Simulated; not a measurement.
## TiNi: the effect of functional

TiNi:

```
Ni Ti
1.0
     3.02739    0.00000    0.00000
     0.00000    3.02739    0.00000
     0.00000    0.00000    3.02739
Ni Ti
1 1
Direct
  0.00000 0.00000 0.00000
  0.50000 0.50000 0.50000
```

The cell comes from a database or a generator and needn't be the stable form of this composition.

The cell isn't the ideal one: volume scaled by 1.04.

Alike in all runs:

```yaml
Program: an electronic-structure code
Task: single point
Potentials_or_basis: all-electron LAPW, scalar-relativistic
Basis_error_allowed: 0.001 eV/atom
k_mesh: 9 × 9 × 9
Occupations: fermi-dirac, width 0.05 eV
Spin: collinear spin, ferromagnetic start
Starting_moments: "[1.0, 1.0] μB"
```

```tsv
functional	cutoff	pressure (GPa)	moment (μB)
LDA	271 eV (chosen from the basis error)	-14.2	0.00
PBEsol	271 eV (chosen from the basis error)	?	?
r2SCAN	272 eV (chosen from the basis error)	-5.8	0.66
```

Question: What does the run with functional PBEsol give?

Answer: Pressure -9.0 GPa; moment 0.00 μB.

Caveats: the starting moments weren't kept (some runs).

Wall-clock times with 2 atoms in the input: LDA single point, 6.8 s; PBEsol single point, 8.6 s; r2SCAN single point, 19 s. They ran on 2 threads of Intel Xeon 6975P-C (Granite Rapids). The times give a sense of scale, and aren't a controlled comparison. The hosts were shared with other jobs. The program was a development build.
